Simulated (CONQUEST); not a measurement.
CdF2 under changes of volume

One of the cells (13.295 Å³/atom); the others are scaled copies at fixed shape and fractional positions:

```xyz
6
Lattice="3.8351 0.0000 0.0000 0.0000 3.8351 0.0000 0.0000 0.0000 5.4237" Properties=species:S:1:pos:R:3 pbc="T T T"
Cd    0.0000    0.0000    0.0000
Cd    1.9176    1.9176    2.7118
F     0.0000    1.9176    1.3559
F     1.9176    0.0000    4.0678
F     0.0000    1.9176    4.0678
F     1.9176    0.0000    1.3559
```

```yaml
Program: CONQUEST 1.3
Functional: PBE
Potentials_or_basis: PseudoDojo NC PBE, DZP, grid of 40 × 40 × 60 points
k_mesh: 7 × 7 × 5
Occupations: fermi-dirac, width 0.05 eV
Spin: no spin polarisation
```

```csv
volume (Å³/atom),energy over the lowest point (meV/atom),pressure (GPa),gap on the mesh (eV)
12.253,67.93,15.7,3.33
12.513,44.92,12.5,3.26
13.035,14.57,6.5,3.10
13.295,6.41,3.9,3.03
13.556,?,?,?
13.817,0.00,0.0,2.88
```

Q: What does the run at 13.556 Å³/atom give?

A: Energy over the lowest point 1.64 meV/atom; pressure 1.9 GPa; gap on the mesh 2.96 eV.

Worked out: A Birch-Murnaghan fit of order 3 (a polynomial in V^(-2/3)) to the other rows has its minimum at 13.83 Å³/atom, just outside them, with B0 = V·E''(V) = 88 GPa and B' = 7.0. It gives 1.58 meV/atom at 13.556 Å³/atom, against the run's 1.64, and -dE/dV = 1.9 GPa, against 1.9. A straight line through the other rows of the gap, of slope -3.76 eV per unit of ln V, gives 2.95 eV, against the run's 2.96.

Energies are extrapolated to zero smearing.

Caveats: an odd mesh through Γ misses points on the zone boundary, where band edges often lie; the basis of atomic orbitals isn't converged, which shifts pressures, moduli and gaps; the run breaks the cell's symmetry a little. Spin-orbit coupling on Cd is left out.

Cost: 6 timed runs behind this (PBE equation of state) needed 41 to 44 s of wall time each (median 42 s), on one thread of Intel Xeon 6975P-C (Granite Rapids). Launch command: `Conquest`. The hosts were shared with other jobs, which can slow a run.
